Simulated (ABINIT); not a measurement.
A calculation with ABINIT 10.8.3 (patched build) of SbAs (ASE script, structure typed inline):

Contents of run.py:

```python
import json, os
import numpy as np
from ase.units import GPa
from ase.calculators.abinit import Abinit, AbinitProfile
from ase import Atoms

atoms = Atoms(['Sb', 'As'],
              cell=[[2.0327141219, 1.1735880455, 3.7165943], [-2.0327141219, 1.1735880455, 3.7165943], [0.0, -2.3471760909, 3.7165943]],
              scaled_positions=[[0.77090159, 0.77090159, 0.77090159], [0.22910041, 0.22910041, 0.22910041]],
              pbc=True)

profile = AbinitProfile(command='abinit', pp_paths=[os.path.abspath('pseudos')])
params = dict(
    pps='pawxml', xc='PBE',
    ecut=408.1708,
    pawecutdg=816.3416,
    kptopt=1,
    ngkpt=[8, 8, 8],
    nshiftk=1,
    shiftk=[0.0, 0.0, 0.0],
    ixc=11,
    nband=19,
    occopt=3,
    tsmear=0.05,
    nstep=100,
    tolvrs=1e-09,
    prtwf=0,
    prtden=0,
)

atoms.calc = Abinit(profile=profile, directory='run', **params)
energy = atoms.get_potential_energy()
forces = atoms.get_forces()
stress = atoms.get_stress()
print(f'energy {energy:.6f} eV')
print('forces (eV/A)')
print(np.round(forces, 5))
print('stress (GPa, Voigt, tension positive)', np.round(stress / GPa, 4))
json.dump(dict(energy=energy, forces=forces.tolist(), stress=stress.tolist(), cell=atoms.cell.tolist(), frac=atoms.get_scaled_positions(wrap=False).tolist()), open('results.json', 'w'))
```

Potentials or basis: JTH PAW PBE v2.0.

Command:

```console
$ python run.py
```

The cell is a database's computed one.

Write the same calculation in another form: native input, structure typed inline.

As run:

Contents of run.abi:

```
pp_dirpath "./"
pseudos "Sb.GGA_PBE-JTH.xml, As.GGA_PBE-JTH.xml"

acell 3*1.0
rprim
     3.8412729801     2.2177599891     7.0233453433
    -3.8412729801     2.2177599891     7.0233453433
     0.0000000000    -4.4355199781     7.0233453433
ntypat 2
znucl 51 33
natom 2
typat 1 2
xcart
     0.0000000000     0.0000000001    16.2429242769
     0.0000000000     0.0000000000     4.8271538932

ecut 15.0
pawecutdg 30.0

kptopt 1
ngkpt 8 8 8
nshiftk 1
shiftk 0.0 0.0 0.0

ixc 11

nband 19
occopt 3
tsmear 0.05 eV

nstep 100
tolvrs 1.0e-9

iomode 3
prtwf 0
prteig 0
prtebands 0
prtden 1
prtvha 1
prtvclmb 1
prtpot 1
```

Potentials or basis: JTH PAW PBE v2.0.

Run with:

```sh
$ abinit run.abi > log 2>&1
```

Both were run:

|  | ASE script, structure typed inline | native input, structure typed inline |
| --- | --- | --- |
| Largest force | 0.175 eV/Å | 0.175 eV/Å |
| Band gap on the k mesh | none (metal or under the smearing width) | none (metal or under the smearing width) |
| Valence electrons inside the program's atomic spheres | Sb 12.41; As 12.59 | Sb 12.41; As 12.59 |

Keys that steer only the numerical path or the files written may differ.

Caveat: the cutoff is too short for stress, so the log's stress isn't used.

Time and hardware: two timed runs behind this (PBE single point; inputs of 2 atoms) needed 74 s of wall time each, on one thread of Arm Neoverse N1. The hosts were shared with other jobs.
